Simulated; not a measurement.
Input and command of a calculation (plane waves; scalar-relativistic PAW potentials unless the input names others):

```yaml
crystal:
  lattice:
    - [5.8818155495, -3.7955308535, -0.0602318701]
    - [5.8818155495, 3.7955308535, -0.0602318701]
    - [-0.2671361977, 0.0, 3.7659205756]
  atoms:
    - { symbol: Cd, position: [0.0, 0.0, 0.0] }
    - { symbol: H, position: [0.1717210984, 0.5039427385, 0.1824091651] }
    - { symbol: H, position: [0.4960572615, 0.8282789016, 0.8175908349] }
    - { symbol: H, position: [0.8282789016, 0.4960572615, 0.8175908349] }
    - { symbol: H, position: [0.5039427385, 0.1717210984, 0.1824091651] }
    - { symbol: C, position: [0.318418041, 0.5018738014, 0.0985844332] }
    - { symbol: C, position: [0.4981261986, 0.681581959, 0.9014155668] }
    - { symbol: C, position: [0.681581959, 0.4981261986, 0.9014155668] }
    - { symbol: C, position: [0.5018738014, 0.318418041, 0.0985844332] }
    - { symbol: "N", position: [0.3172223343, 0.6827776657, 0.0] }
    - { symbol: "N", position: [0.6827776657, 0.3172223343, 0.0] }
    - { symbol: Cl, position: [0.8428588478, 0.8428588478, 0.4596245015] }
    - { symbol: Cl, position: [0.1571411522, 0.1571411522, 0.5403754985] }
basis:
  ecutwfc: 420
kpoints:
  mp_grid: { grid: [4, 4, 6] }
hamiltonian:
  xc: pbe
  dispersion: d3bj
scf:
  occupations: { method: gaussian, width: 0.025 }
  algorithm: direct_min
  mixing: { preconditioner: resta }
output:
  forces: true
  eigenvalues: true
  stress: true
```

```bash
dft run input.yaml --threads 2 --pin off --max-ram 5120MiB --backend cpu --events-out ev --progress --plain --runs-dir out
```

Abridged log:
```
Basis set: ecut = 420 eV, 3297 PW (Γ), exchange–correlation on 96×96×54 points (8 copies of the dense FFT grid, shifted against one another)
Bands: 45, of which v1, the nominal top of the filled ones, is band 32 counted from 1 (31 counted from 0)
Symmetry: 4 space group operations
k-points: 34 of 96
SCF iter   1: F=—  HF=-12253.348830 eV  |F-HF|=—  |Δ(HF+E_count)|=         —  Δρ=3.85e-3  dr2=4.18e-2  ethr=1.77e-3  ⟨swp⟩=13.2  Hψ=7726  notcnv=0
SCF iter   2: F=—  HF=-12253.343980 eV  |F-HF|=—  |Δ(HF+E_count)|=   4.85e-3  Δρ=1.68e-3  dr2=5.35e-3  ethr=6.53e-5  ⟨swp⟩=5.5  Hψ=4407  notcnv=0  defer=7
SCF iter   3: F=—  HF=-12253.342606 eV  |F-HF|=—  |Δ(HF+E_count)|=   1.37e-3  Δρ=3.16e-4  dr2=1.72e-4  ethr=2.37e-7  ⟨swp⟩=3.1  Hψ=6020  notcnv=0
SCF iter   4: F=—  HF=-12253.342545 eV  |F-HF|=—  |Δ(HF+E_count)|=   6.08e-5  Δρ=5.02e-5  dr2=7.27e-6  ethr=2.37e-7  ⟨swp⟩=3.0  Hψ=2785  notcnv=0
SCF iter   5: F=—  HF=-12253.342543 eV  |F-HF|=—  |Δ(HF+E_count)|=   2.28e-6  Δρ=1.43e-5  dr2=2.89e-7  ethr=1.14e-8  ⟨swp⟩=3.0  Hψ=2817  notcnv=0
SCF iter   6: F=-12253.342542 eV  HF=-12253.342542 eV  |F-HF|=2.16e-8  |Δ(HF+E_count)|=   7.84e-8  Δρ=4.05e-6  dr2=2.50e-8  ethr=4.52e-10  ⟨swp⟩=3.3  Hψ=3282  notcnv=0
SCF 1 converged in 6 iterations: F = -12253.342542 eV  dr2 = 2.50e-8
  Residual-converged pass: ⟨swp⟩=3.0  Hψ=3334  notcnv=0  max |occ|·‖R‖ = 6.0e-6 eV (tolerance 6.7e-6 eV) dr2=2.49e-8  dr2_onsite=1.66e-9  max |Δocc| = 0.0e0
SCF converged after 6 iterations
Stability not checked: this state was not tested for a lower state beside it, because a direct minimisation reached the state, and no test of it is asked (direct_minimisation; see scf.lower_state_search)
Free energy (F): -12253.342542 eV
Harris-Foulkes:  -12253.342542 eV  (|F-HF|=2.16e-8)
Internal energy: -12253.342542 eV  (E = F + TS)
E sigma→0 (E₀):  -12253.342542 eV
Fermi energy:    3.810773 eV
  E_disp       = -1.515872  (pairwise vdW)
--- Forces (eV/Å), atoms counted from 1 ---
  atom   1  Cd     0.00000000     0.00000000     0.00000000
  atom   2  H     -0.00109948     0.00419329    -0.00085571
  atom   3  H      0.00109948     0.00419329     0.00085571
  atom   4  H      0.00109948    -0.00419329     0.00085571
  atom   5  H     -0.00109948    -0.00419329    -0.00085571
  atom   6  C      0.00170414    -0.00415760     0.00557840
  atom   7  C     -0.00170414    -0.00415760    -0.00557840
  atom   8  C     -0.00170414     0.00415760    -0.00557840
  atom   9  C      0.00170414     0.00415760     0.00557840
  atom  10  N      0.00000000     0.00354875     0.00000000
  atom  11  N      0.00000000    -0.00354875     0.00000000
  atom  12  Cl    -0.00359332     0.00000000    -0.00293750
  atom  13  Cl     0.00359332     0.00000000     0.00293750
--- Stress (GPa, compression-positive) ---
       -0.029707       0.000000      -0.002226
        0.000000       0.022864       0.000000
       -0.002228       0.000000       0.042752
  P = ⅓ Tr σ = 0.0120 GPa (0.120 kbar)
```

Apart from outputs, empty bands and the relaxation, which only the reference makes, the input differs from a reference run on usual settings in scf.algorithm: not typed → "direct_min"; scf.mixing.preconditioner: not typed → "resta"; scf.occupations.width: 0.02 → 0.025. The reference, at the same geometry, ended its own course with pressure 0.01 GPa, largest force 0.007 eV/Å, gap on the mesh 2.55 eV. This run converged in 6 SCF iterations with an energy at zero smearing within 0.01 meV/atom of the reference's, pressure 0.01 GPa, largest force 0.007 eV/Å, gap on the mesh 2.55 eV.

Time: 30 s on 2 threads of Arm Neoverse V1 (shared host), peak memory 0.83 GiB.